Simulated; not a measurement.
**Mo3Se4: Electric field gradients**

The cell is a COD entry, its atoms then relaxed with PBE in this cell.

Space group R-3:H (No. 148); a = 9.5450, c = 11.2100 Å, γ = 120.00°.

```
site  Wyckoff  site symmetry       x       y       z
  Mo      18f              1  0.8288  0.8484  0.3944
 Se7      18f              1  0.9615  0.6705  0.4181
Se13       6c             3.  0.0000  0.0000  0.2138
```

One atom of each set is listed; the run and its k-mesh use a cell of 14 atoms with edges of 6.66, 6.66, 6.66 Å.

All values are calculated (DFT, PBE, plane waves and PAW, scalar-relativistic, 420 eV cutoff, Γ-centred 6×6×6 k-points, Fermi–Dirac smearing 0.05 eV), not measured.

Conventions: |V_zz| ≥ |V_yy| ≥ |V_xx|, η = (V_xx − V_yy)/V_zz, C_Q = eQV_zz/h. ν_Q = 3|C_Q|/[2I(2I − 1)].

97Mo: I = 5/2, Q = 255.0 mb. Q values from Pyykkö, Mol. Phys. 116, 1328 (2018).

(1) Give the quadrupolar parameters of the distinct sites.

Results:

(1) 

```
site  atoms                                    first shell  C_Q (MHz)     η  ν_Q (MHz)
  Mo      6  5 Se at 2.54–2.61 Å; also 4 Mo at 2.68–2.83 Å       21.8  0.66       3.27
```

Se has no stable isotope with a ground-state quadrupole moment in the table, so these sites are left out.

The run finds no gap above 0.1 eV (a metal, or nearly one), so the gradients can move by 10 % or more with the k-mesh. Without spin–orbit coupling (the program notes it for Mo) the gradients can shift by some per cent, and by up to a factor of two, as the program warns.

The relaxation (4 steps) took 74 s of wall time (4.7 min of CPU time) and 2 GiB at its peak, on 4 threads of Intel Xeon Platinum 8259CL CPU @ 2.50GHz (Skylake/Cascade Lake) (x86_64; 16 cores open to the job, memory cap 8.0 GiB, no GPU), a shared host with a load of 0.4 a core.
